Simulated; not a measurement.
Relaxation: CaSnO₃

Launch command:

```bash
dft run input.yaml --threads 2 --pin off --max-ram 3584MiB --backend cpu --events-out ev --progress --plain --runs-dir out
```

The input file (plane waves):

```yaml
crystal:
  lattice:
    - [3.85388786, 0.0, 0.0]
    - [0.0, 3.85388786, 0.0]
    - [0.0, 0.0, 3.85388786]
  atoms:
    - { symbol: Sn, position: [0.0, 0.0, 0.0] }
    - { symbol: O, position: [0.0, 0.5, 0.5] }
    - { symbol: O, position: [0.5, 0.0, 0.5] }
    - { symbol: O, position: [0.5, 0.5, 0.0] }
    - { symbol: Ca, position: [0.5, 0.5, 0.5] }
  symmetry: { tolerance: 0.0003 }
kpoints:
  mp_grid: { grid: [9, 9, 9], shift: [0, 0, 0] }
magnetization:
  spin_polarized: false
scf:
  occupations: { method: fermi_dirac }
  lower_state_search: "off"
hamiltonian:
  pseudopotentials: { kind: paw }
  xc: pbe
basis:
  ecutwfc: 420
  fft_grid_basis: typed
relax:
  max_steps: 80
  cell: { p_target: 0.0 }
output:
  forces: true
  stress: true
  eigenvalues: true
  bader: true
  populations: true
  elf: true
  write_potential: true
  volumetric_format: npy
  dos:
    e_range: [-12, 8]
    de: 0.05
    projected: { site_lists: { Ca: [Ca], O: [O], Sn: [Sn] } }
  write_density: true
checkpoint:
  read: saved_state
```

Origin of the cell: a database entry, scaled a little.

The smearing width isn't typed, so it takes its default of 0.1 eV.

The saved state is a converged single point of the same cell.

Steps («new basis» is an SCF on plane waves selected anew at the same cell):

```csv
step,ΔF (meV/atom),max force component (eV/Å),P (GPa),volume (Å³),SCF iterations,step was
1,0.0,0.000,44.59,57.24,6,accepted
2,-314.9,0.000,18.19,65.85,7,accepted
3,-412.6,0.000,4.37,73.43,7,accepted
4,-416.5,0.000,-1.82,77.79,7,accepted
5,-418.8,0.000,-0.02,76.46,6,accepted
6,-479.9,0.000,4.73,76.46,8,new basis
7,-490.8,0.000,1.51,79.95,6,accepted
8,-490.9,0.000,-0.01,81.85,6,accepted
9,-495.2,0.000,0.06,81.85,8,new basis
10,-495.1,0.000,0.00,81.93,6,accepted
11,-495.2,0.000,0.00,81.93,7,new basis
```

Step 1, with forces in eV/Å:

```xyz
5
Lattice="3.854 0.000 0.000 0.000 3.854 0.000 0.000 0.000 3.854" Properties=species:S:1:pos:R:3:forces:R:3 pbc="T T T" step=1
Sn    0.000    0.000    0.000    0.000    0.000    0.000
O     0.000    1.927    1.927    0.000    0.000    0.000
O     1.927    0.000    1.927    0.000    0.000    0.000
O     1.927    1.927    0.000    0.000    0.000    0.000
Ca    1.927    1.927    1.927    0.000    0.000    0.000
```

Step 2, with forces in eV/Å:

```xyz
5
Lattice="4.038 0.000 0.000 0.000 4.038 0.000 0.000 0.000 4.038" Properties=species:S:1:pos:R:3:forces:R:3 pbc="T T T" step=2
Sn    0.000    0.000    0.000    0.000    0.000    0.000
O     0.000    2.019    2.019    0.000    0.000    0.000
O     2.019    0.000    2.019    0.000    0.000    0.000
O     2.019    2.019    0.000    0.000    0.000    0.000
Ca    2.019    2.019    2.019    0.000    0.000    0.000
```

Step 3, with forces in eV/Å:

```xyz
5
Lattice="4.188 0.000 0.000 0.000 4.188 0.000 0.000 0.000 4.188" Properties=species:S:1:pos:R:3:forces:R:3 pbc="T T T" step=3
Sn    0.000    0.000    0.000    0.000    0.000    0.000
O     0.000    2.094    2.094    0.000    0.000    0.000
O     2.094    0.000    2.094    0.000    0.000    0.000
O     2.094    2.094    0.000    0.000    0.000    0.000
Ca    2.094    2.094    2.094    0.000    0.000    0.000
```

Step 4, with forces in eV/Å:

```xyz
5
Lattice="4.269 0.000 0.000 0.000 4.269 0.000 0.000 0.000 4.269" Properties=species:S:1:pos:R:3:forces:R:3 pbc="T T T" step=4
Sn    0.000    0.000    0.000    0.000    0.000    0.000
O     0.000    2.134    2.134    0.000    0.000    0.000
O     2.134    0.000    2.134    0.000    0.000    0.000
O     2.134    2.134    0.000    0.000    0.000    0.000
Ca    2.134    2.134    2.134    0.000    0.000    0.000
```

Step 6, with forces in eV/Å:

```xyz
5
Lattice="4.244 0.000 0.000 0.000 4.244 0.000 0.000 0.000 4.244" Properties=species:S:1:pos:R:3:forces:R:3 pbc="T T T" step=6
Sn    0.000    0.000    0.000    0.000    0.000    0.000
O     0.000    2.122    2.122    0.000    0.000    0.000
O     2.122    0.000    2.122    0.000    0.000    0.000
O     2.122    2.122    0.000    0.000    0.000    0.000
Ca    2.122    2.122    2.122    0.000    0.000    0.000
```

Step 7, with forces in eV/Å:

```xyz
5
Lattice="4.308 0.000 0.000 0.000 4.308 0.000 0.000 0.000 4.308" Properties=species:S:1:pos:R:3:forces:R:3 pbc="T T T" step=7
Sn    0.000    0.000    0.000    0.000    0.000    0.000
O     0.000    2.154    2.154    0.000    0.000    0.000
O     2.154    0.000    2.154    0.000    0.000    0.000
O     2.154    2.154    0.000    0.000    0.000    0.000
Ca    2.154    2.154    2.154    0.000    0.000    0.000
```

Step 11, with forces in eV/Å:

```xyz
5
Lattice="4.343 0.000 0.000 0.000 4.343 0.000 0.000 0.000 4.343" Properties=species:S:1:pos:R:3:forces:R:3 pbc="T T T" step=11
Sn    0.000    0.000    0.000    0.000    0.000    0.000
O     0.000    2.172    2.172    0.000    0.000    0.000
O     2.172    0.000    2.172    0.000    0.000    0.000
O     2.172    2.172    0.000    0.000    0.000    0.000
Ca    2.172    2.172    2.172    0.000    0.000    0.000
```

```yaml
Free_energy_lowered_by: 495.2 meV/atom
Volume_change: 43.13 %
Final_pressure: 0.00 GPa
Relaxation_steps_listed: 11
```

Caveats: no spin, though holes on the anions or broken bonds may carry moments; the relaxation held the start's symmetry, so the end may be a saddle point.

Time: 30 s on 2 threads of Intel(R) Xeon(R) Platinum 8488C (Sapphire Rapids), on a shared host, peak memory 0.46 GiB, from a saved density.
